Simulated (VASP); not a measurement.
MgSb: equation of state with PBE

MgSb:

```
Sb Mg
1.0
     3.69637    0.00000    0.00000
    -1.84819    3.20115    0.00000
     0.00000    0.00000    4.33805
Sb Mg
1 1
Direct
  0.66667 0.33333 0.50000
  0.00000 0.00000 0.00000
```

The cell comes from a database or a generator and needn't be the stable form of this composition.

* Program: VASP 6.6.1
* Task: equation of state
* Functional: PBE
* Potentials or basis: VASP PAW PBE potentials, release 64 (Sb, Mg)
* Cutoff: 520 eV
* k mesh: 8 × 8 × 6
* Occupations: fermi-dirac, width 0.05 eV
* Spin: no spin polarisation
* Further INCAR settings: ALGO = Normal; EDIFF = 1e-07; NBANDS = 10

```
Equilibrium volume                        : 25.54 Å³/atom
Bulk modulus at fixed shape and positions : 47 GPa
Pressure derivative of the bulk modulus   : 4.3
```

Energy against volume, from the lowest point:
```tsv
volume (Å³/atom)	energy (meV/atom)
24.125	12.55
24.639	4.87
25.152	0.81
25.665	0.00
26.179	2.12
26.692	6.87
27.205	14.00
```

All runs of the series together: 71 s on 1 thread of AMD EPYC 9R45 96-Core Processor (Zen 5) (shared host).

Caveat: the cell was scaled at fixed shape and fractional positions, which overstates the stiffness of a crystal with free parameters, most of all of layers and chains. The run has no spin-orbit coupling, so splittings on Sb are missing.
